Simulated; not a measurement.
## O-17 NMR of the central transition in K2ZrSi3O9

Cell: a computed structure from the Materials Project (it need not be an observed phase), atoms as given.

Space group P6_3/m (No. 176); a = 7.0301, c = 10.3645 Å, γ = 120.00°.

```
site  Wyckoff  site symmetry       x       y       z
   K       4f            3..  0.6667  0.3333  0.5571
  Zr       2b           -3..  0.0000  0.0000  0.5000
  Si       6h            m..  0.7406  0.1273  0.2500
 O13      12i              1  0.2356  0.9793  0.8831
 O25       6h            m..  0.0893  0.6029  0.7500
```

One atom of each set is listed.

The numbers come from a DFT calculation (r2SCAN, plane waves and PAW, scalar-relativistic, 500 eV cutoff, Γ-centred 4×4×3 k-points, Fermi–Dirac smearing 0.02 eV).

O-17 has I = 5/2 and Q = -25.58 mb (Pyykkö 2018); at 9.4 T its Larmor frequency is ν₀ = 54.3 MHz. Only the quadrupole interaction is simulated: positions count from each site's isotropic chemical shift, and J coupling is left out, as are shift anisotropy and dipolar coupling, which fast spinning averages.

The O sites: O13 (12 atoms; 1 Si at 1.62 Å, 1 Zr at 2.12 Å, angle 142°; also 2 K at 2.87–3.17 Å); O25 (6 atoms; 2 Si at 1.66–1.67 Å, angle 133°; also 2 K at 3.28 Å).

Fitted components of the simulated spectrum:

```json
{"component": "A", "|C_Q| (MHz)": "3.24", "η": "0.10"}
{"component": "B", "|C_Q| (MHz)": "4.93", "η": "0.41"}
```

(1) Which site most likely gives which component?

## Answers

(1) By the calculation, A is O13, B is O25. At O13 V_zz points along the shorter of its two bonds, to Si (within 4°). At O25 V_zz runs parallel to the line that joins its two neighbours (within 1°). Like point charges on the first shell alone (each adding as 1/d³) would give the same order.

At this cell the principal stresses reach 5 GPa in size with r2SCAN, which can matter for small gradients. The largest force is 0.4 eV/Å, so the atoms aren't at the calculated equilibrium and relaxing them would move these values. Without spin–orbit coupling (the program notes it for Zr) the gradients can shift by some per cent, and by up to a factor of two, as the program warns.

The run behind this (30 atoms in its input) needed 63 s on one thread of Intel Xeon Platinum 8488C (Sapphire Rapids). Command: `dft run input.yaml --threads 1 --pin off --max-ram 2560MiB --backend cpu --events-out ev --progress --plain --runs-dir out`. The host was shared with other jobs. The program was a development build.
